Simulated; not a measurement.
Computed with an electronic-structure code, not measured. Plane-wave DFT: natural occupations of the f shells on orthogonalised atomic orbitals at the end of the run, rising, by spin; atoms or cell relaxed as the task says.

```
cell
1.0
    -6.8042   -6.5973    0.0000
     2.2681   -6.5973   -6.5902
     2.2681   -6.5973    6.5902
Pr La Si
1 15 16
Direct
  0.1349 0.0859 0.3291
  0.6374 0.8311 0.0811
  0.1374 0.5811 0.8311
  0.6374 0.3311 0.5811
  0.3626 0.1689 0.9189
  0.8626 0.9189 0.6689
  0.3626 0.6689 0.4189
  0.8626 0.4189 0.1689
  0.2874 0.2835 0.5332
  0.7732 0.0347 0.2877
  0.2613 0.7942 0.0405
  0.7762 0.5393 0.7893
  0.2238 0.9607 0.7107
  0.7238 0.7107 0.4607
  0.2238 0.4607 0.2107
  0.7238 0.2107 0.9607
  0.0457 0.5998 0.5373
  0.5457 0.3498 0.2873
  0.0450 0.0997 0.0390
  0.5457 0.8498 0.7873
  0.4543 0.6502 0.7127
  0.9514 0.4007 0.4654
  0.4554 0.1528 0.2065
  0.9543 0.9002 0.9627
  0.4543 0.4627 0.9002
  0.9580 0.2113 0.6482
  0.4582 0.9619 0.4090
  0.9543 0.7127 0.1502
  0.0460 0.7909 0.3439
  0.5457 0.5373 0.0998
  0.0457 0.2873 0.8498
  0.5457 0.0373 0.5998
```

Starting moments (μB): Pr 2; others 0.

cell charge: 0 e
spin: collinear
scf start: searched state
lower state search: off
functional: PBEsol
wave cutoff: 420 eV
k mesh: 3, 2, 2
k shift: 0, 0.5, 0.5 mesh steps
gaussian smearing: 0.05 eV
task: relax atoms

Results:

```tsv
shell atom	shell element	shell spin	shell occupation 1 (e)	shell occupation 2 (e)	shell occupation 3 (e)	shell occupation 4 (e)	shell occupation 5 (e)	shell occupation 6 (e)	shell occupation 7 (e)
1	Pr	up	0.02	0.03	0.07	0.07	0.64	0.67	0.78
1	Pr	down	0.01	0.01	0.01	0.01	0.02	0.02	0.03
```

Caveats: 4f shell without a U, which puts 4f levels too near the Fermi level; occupations loosely converged; open f or d shells may hold a state above the lowest; the supercell is small; state may not be the lowest; a known weakness of the program can leave open 4f or 5f shells on a higher state.

Wall times: PBEsol single point (32 atoms), 12 s; PBEsol cell relaxation (8 atoms), 57 s; PBEsol relaxation (32 atoms), 20 min. They ran on 8 threads of Arm Neoverse V2. Launch command: `dft run input.yaml --threads 8 --pin off --max-ram 14336MiB --backend cpu --events-out ev --progress --plain --runs-dir out`. The times give a sense of scale, and aren't a controlled comparison. The hosts were shared, so the times are rough. The program was a development build.
